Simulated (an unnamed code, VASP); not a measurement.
## GaAs in VASP and in the unnamed code

INCAR

```
PREC = Accurate
ENCUT = 520
EDIFF = 1E-7
ISMEAR = -1
SIGMA = 0.05
LREAL = False
LASPH = True
NELM = 60
ALGO = Normal
ISIF = 2
LWAVE = False
LCHARG = False
GGA = PE
NBANDS = 16
```

KPOINTS

```
Automatic mesh
0
Gamma
  10 10 10
```

File POSCAR:

```
GaAs
1.0
   -2.4780500000      2.6317040000      1.4848330000
    2.4780500000     -2.6317040000      1.4848330000
    2.4780500000      2.6317040000     -1.4848330000
As Ga
1 1
Direct
    0.9637380000      0.9521970000      0.0001050000
    0.6010810000      0.0988650000      0.4944570000
```

File input.yaml:

```yaml
crystal:
  lattice:
    - [-2.47805, 2.631704, 1.484833]
    - [2.47805, -2.631704, 1.484833]
    - [2.47805, 2.631704, -1.484833]
  atoms:
    - { symbol: As, position: [0.963738, 0.952197, 0.000105] }
    - { symbol: Ga, position: [0.601081, 0.098865, 0.494457] }
hamiltonian:
  xc: pbe
  pseudopotentials: { kind: paw }
kpoints:
  mp_grid: { grid: [10, 10, 10] }
scf:
  occupations: { method: fermi_dirac, width: 0.05 }
output:
  forces: true
  stress: true
  eigenvalues: true
  write_density: true
  write_potential: true
  elf: true
  volumetric_format: npy
```

Change from the starting cell: atoms moved at random, drawn with an rms of 0.05 Å.

Alike in both runs: task single point; functional PBE; k mesh 10 × 10 × 10; occupations fermi-dirac, width 0.05 eV; no spin polarisation.

```csv
,VASP,unnamed code
version,VASP 6.6.1,unnamed code
potentials or method,"VASP PAW PBE potentials, release 64 (As, Ga_d)",unnamed-code PAW
plane-wave cutoff (eV),520,420
valence electrons in the cell,18,28
```

```tsv
	VASP	unnamed code	unnamed code less VASP
gap on the k mesh at the Fermi level (eV)	none	none	-
pressure (GPa)	0.1	-0.1	-0.15
largest component of the traceless stress (GPa)	0.43	0.47	+0.038
rms of the force components (eV/Å)	0.077	0.076	-0.0012
```

Atom by atom the forces differ by 0.002 eV/Å (rms over components). A gap of «none» marks a metal or a gap that the smearing closes. The two sets of potentials don't hold the same shells in valence.

Cost of the runs:

|  | VASP | unnamed code |
| --- | --- | --- |
| wall time | not given | 19 s |
| run on | 1 core | 2 threads |
| processor | Intel Xeon Platinum 8488C (Sapphire Rapids) | Arm Neoverse V2 |
| launch command | `mpirun -np 1 vasp_std > vasp.out` | `dft run input.yaml --threads 2 --pin off --max-ram 5120MiB --backend cpu --events-out ev --progress --plain --runs-dir out` |

Each time is that of a single run on a shared host, so it is rough. A run may also have computed things that aren't shown. The unnamed code was a development build. These times show the scale of the cost.
